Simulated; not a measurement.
input.yaml

```yaml
crystal:
  lattice:
    - [3.9763995281, 0.0, 0.0]
    - [0.0, 3.9763995281, 0.0]
    - [0.0, 0.0, 3.9763995281]
  atoms:
    - { symbol: Na, position: [0.0, 0.0, 0.0] }
    - { symbol: Nb, position: [0.5, 0.5, 0.5] }
    - { symbol: O, position: [0.5, 0.5, 0.0] }
    - { symbol: O, position: [0.0, 0.5, 0.5] }
    - { symbol: O, position: [0.5, 0.0, 0.5] }
basis:
  ecutwfc: 420
kpoints:
  mp_grid: { grid: [8, 8, 8] }
  band_path: { path: [VBM, CBM], npoints: 2 }
hamiltonian:
  xc: pbe
scf:
  occupations: { method: gaussian, width: 0.02 }
output:
  forces: false
  stress: false
  eigenvalues: true
magnetization:
  noncollinear: true
  spin_orbit: true
checkpoint:
  read: start.run
  write: ck
  compress: false
  write_wavefunctions: false
  write_every: 100000
```

Launched with
```bash
dft run input.yaml --threads 1 --pin off --max-ram 2560MiB --backend cpu --events-out ev --progress --plain --runs-dir out
```

Level of theory: DFT PBE, spin-orbit coupling, plane waves, PAW.

From the run's log, abridged:

```
Warning: checkpoint.read: basis.xc_grid differs: saved 2, current 1 (points along each axis for each point of the dense box; ...
Pseudopotentials: kind: paw_fr
Pseudopotential: Na, paw_fr, valence charge 9, recommended cutoff 420 eV (normal)#standard-fr
Pseudopotential: Nb, paw_fr, valence charge 13, recommended cutoff 420 eV (normal)#standard-fr
Pseudopotential: O, paw_fr, valence charge 6, recommended cutoff 420 eV (normal)#standard-fr
Functional definition: PBE
non-collinear run that drives no moment, with spin-orbit: no starting moment large enough to seed its density (crystal.atoms[].spin), no starting occupations that ask for one, no magnetisation constraint and no magnetic field, so the semilocal B_xc is pinned to zero
Crystal: 5 atoms, lattice volume = 62.874 Å³
Basis set: ecut = 420 eV, 1237 PW (Γ)
Bands: 50, of which v1, the nominal top of the filled ones, is band 40 counted from 1 (39 counted from 0)
Symmetry: 48 space group operations + 48 with time reversal
Magnetic group: BNS 221.93 (UNI 1595), of the structure as read, at distance tolerance 4.0e-5 Å
k-points: 35 of 512
Projection manifold: j_resolved (fully-relativistic pseudo-atomic orbitals)
Initial density: read from a saved state, or passed on in memory by an earlier SCF of this step, an earlier step, the calling program or the single point that the run made first
Initial wavefunctions: pseudopotential atomic-orbital guess
Functional: x = pbe(κ = 0.804, μ = 0.21951497), c = pbe(β = 0.06672455)
SCF iter   1: F=—  HF=-7747.035871 eV  |F-HF|=—  |Δ(HF+E_count)|=         —  Δρ=2.40e-5  dr2=1.28e-7  dr2_m=0.00e0 (ungated) ethr=2.11e-8  |M|=0.00e0 ∫|m|=0.00e0 μB  |m|>n=0.0e0 m-floor=0.0e0 τ_xc=0.0e0  β_m=0.30  ⟨swp⟩=3.6  Hψ=6678  notcnv=0
spin=Noncollinear: Resta preconditioning applied to the charge; magnetization (m_x, m_y, m_z) channels mix plain (no charge-response kernel on spin).
SCF iter   2: F=-7747.035871 eV  HF=-7747.035871 eV  |F-HF|=4.06e-8  |Δ(HF+E_count)|=   8.34e-9  Δρ=1.55e-5  dr2=3.08e-8  dr2_m=0.00e0 (ungated) ethr=2.50e-10  |M|=0.00e0 ∫|m|=0.00e0 μB  |m|>n=0.0e0 m-floor=0.0e0 τ_xc=0.0e0  ⟨swp⟩=2.5  Hψ=2544  notcnv=0
SCF 1 converged in 2 iterations: F = -7747.035871 eV  dr2 = 3.08e-8
SCF converged after 2 iterations
Magnetization: |M| = 0.0000 μB, M = (+0.0000, +0.0000, +0.0000) μB
Absolute magnetization: 0.0000 μB (∫|m|)
  site 0: m = (+0.0000, +0.0000, +0.0000) μB, |m| = 0.0000 μB  (R = 1.16 Å)
  site 1: m = (+0.0000, +0.0000, +0.0000) μB, |m| = 0.0000 μB  (R = 0.82 Å)
  site 2: m = (+0.0000, +0.0000, +0.0000) μB, |m| = 0.0000 μB  (R = 0.82 Å)
  site 3: m = (+0.0000, +0.0000, +0.0000) μB, |m| = 0.0000 μB  (R = 0.82 Å)
  site 4: m = (+0.0000, +0.0000, +0.0000) μB, |m| = 0.0000 μB  (R = 0.82 Å)
Free energy (F): -7747.035871 eV
Harris-Foulkes:  -7747.035871 eV  (|F-HF|=4.06e-8)
Internal energy: -7747.035871 eV  (E = F + TS)
E sigma→0 (E₀):  -7747.035871 eV
Fermi energy:    7.948751 eV
--- Per-component energies (eV) ---
  E_band       = -387.085338
  E_kinetic    = 1040.158115
  E_local      = -3165.348379  (includes V_loc(G=0)·N_el)
  E_nonlocal   = 372.036004
  E_hartree    = 1082.313035
  E_xc         = -436.886631
  E_vxc        = -546.627187  (∫ρ·V_xc dr)
  E_paw        = -3809.534195  (= ΣΔE_a)
  E_vpaw       = -251.937898  (= ΣTr[D̂ρ^β])
  E_aug_tail   = 0.007192  (compensation charges beyond the density's cutoff)
  E_ewald      = -2829.781012
  E_smearing   =  0.000000  (= −TS)
--- Band table (eV; the first three rows and the last of 35) ---
  k-point 0: bands = ["-47.7148", "-47.7148", "-42.9422", "-42.9422", "-25.2519", "-25.2519", "-23.1574", "-23.1574", "-23.1574", "-23.1574", "-14.9720", "-14.9720", "-14.7932", "-14.7932", "-14.7932", "-14.7932", "-10.1867", "-10.1867", "-9.6799", "-9.6799", "-9.6799", "-9.6799", "4.5162", "4.5162", "4.7058", "4.7058", "4.7058", "4.7058", "6.0594", "6.0594", "6.0594", "6.0594", "6.0759", "6.0759", "6.3097", "6.3097", "6.4104", "6.4104", "6.4104", "6.4104", "8.7536", "8.7536", "8.7536", "8.7536", "8.8705", "8.8705", "11.9377", "11.9377", "12.6757", "12.6757"]
  k-point 1: bands = ["-47.7144", "-47.7144", "-42.9422", "-42.9422", "-25.2570", "-25.2570", "-23.1735", "-23.1735", "-23.1566", "-23.1566", "-14.9729", "-14.9729", "-14.7952", "-14.7952", "-14.7930", "-14.7930", "-10.1254", "-10.1254", "-9.6769", "-9.6769", "-9.5805", "-9.5805", "4.3160", "4.3160", "4.5941", "4.5941", "4.6810", "4.6810", "5.8128", "5.8128", "5.8333", "5.8333", "5.8530", "5.8530", "6.0124", "6.0124", "6.2904", "6.2904", "6.3587", "6.3587", "8.7974", "8.7974", "9.2286", "9.2286", "9.3089", "9.3089", "12.2134", "12.2134", "12.6783", "12.6783"]
  k-point 2: bands = ["-47.7137", "-47.7137", "-42.9421", "-42.9421", "-25.2696", "-25.2696", "-23.2115", "-23.2115", "-23.1545", "-23.1545", "-14.9753", "-14.9753", "-14.8001", "-14.8001", "-14.7927", "-14.7927", "-10.0328", "-10.0328", "-9.6698", "-9.6698", "-9.2624", "-9.2624", "3.3987", "3.3987", "4.5030", "4.5030", "4.5867", "4.5867", "5.1633", "5.1633", "5.3614", "5.3614", "5.4136", "5.4136", "5.8890", "5.8890", "6.2699", "6.2699", "6.3374", "6.3374", "8.8265", "8.8265", "10.1743", "10.1743", "10.2511", "10.2511", "12.6843", "12.6843", "12.9063", "12.9063"]
  k-point 34: bands = ["-47.7081", "-47.7081", "-42.9415", "-42.9415", "-25.3529", "-25.3529", "-23.3087", "-23.3087", "-23.3087", "-23.3087", "-14.9811", "-14.9811", "-14.8027", "-14.8027", "-14.8027", "-14.8027", "-8.7400", "-8.7400", "-8.5650", "-8.5650", "-8.5650", "-8.5650", "1.6938", "1.6938", "1.6938", "1.6938", "2.5743", "2.5743", "2.5743", "2.5743", "2.5996", "2.5996", "2.6477", "2.6477", "7.1250", "7.1250", "7.1439", "7.1439", "7.1439", "7.1439", "12.5358", "12.5358", "12.5358", "12.5358", "12.6713", "12.6713", "14.5380", "14.5380", "18.3368", "18.3368"]
```

Self-consistency was reached.

It took 31 s on 1 thread of Intel(R) Xeon(R) Platinum 8488C (Sapphire Rapids), with other jobs on the host, peak memory 0.53 GiB.

The run starts from the saved density of an earlier one, so iterations and time are fewer than from atoms.